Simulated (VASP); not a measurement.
# ZrS₂: relaxation of the atoms

ZrS₂, sheet, 3 atoms in the cell. LDA; PAW potentials S, Zr_sv (LDA set).

What the run is for: geometry.

## Input

INCAR:
```
SYSTEM = ZrS2
GGA = CA
LDIPOL = .True.
IDIPOL = 3
DIPOL = 0.5 0.5 0.500
ISMEAR = 0
SIGMA = 0.03
LWAVE = .False.
LCHARG = .False.
ISIF = 0
NSW = 120
PREC = Accurate
LASPH = .True.
LREAL = .False.
ALGO = Normal
EDIFF = 1E-7
NELM = 120
GGA_COMPAT = .False.
IBRION = 2
EDIFFG = -0.002
NELMIN = 4
ENCUT = 520
EFERMI = MIDGAP
NELMDL = -8
KPAR = 2
```

KPOINTS:
```
Automatic mesh
0
Gamma
  7 7 1
  0 0 0
```

POSCAR:
```
ZrS2
1.0
    3.6913825498      0.0000000000      0.0000000000
   -1.8456912749     -3.1968310632      0.0000000000
    0.0000000000      0.0000000000    -18.8744649004
S Zr
2 1
Direct
    1.0152250000      1.0114820000      0.4259140000
    0.3177490000      0.6528500000      0.5758970000
    0.6522490000      0.3388750000      0.4986650000
```

Commands:
```
cat potpaw_LDA.64/S/POTCAR potpaw_LDA.64/Zr_sv/POTCAR > POTCAR
mpirun -np 2 vasp_std > vasp.out
```

## Result

- Ionic steps: 14
- SCF steps in all: 132

Ionic steps:

| Step | Energy (eV) | Largest force (eV/A) | SCF steps |
|---|---|---|---|
| 1 | -23.16426 | 0.7456 | 28 |
| 2 | -23.19737 | 0.3022 | 19 |
| 3 | -23.19811 | 0.3037 | 12 |
| 4 | -23.20658 | 0.1555 | 12 |
| 5 | -23.20982 | 0.0753 | 12 |
| 6 | -23.20983 | 0.0738 | 5 |
| 7 | -23.21025 | 0.0437 | 7 |
| 8 | -23.21045 | 0.0411 | 7 |
| 9 | -23.21055 | 0.0161 | 9 |
| 10 | -23.21055 | 0.0110 | 4 |
| 11 | -23.21057 | 0.0040 | 5 |
| 12 | -23.21057 | 0.0029 | 4 |
| 13 | -23.21057 | 0.0030 | 4 |
| 14 | -23.21057 | 0.0018 | 4 |

VASP 6.6.1 took 187 s on 2 cores (Intel Xeon 6975P-C (Granite Rapids)), a shared host.
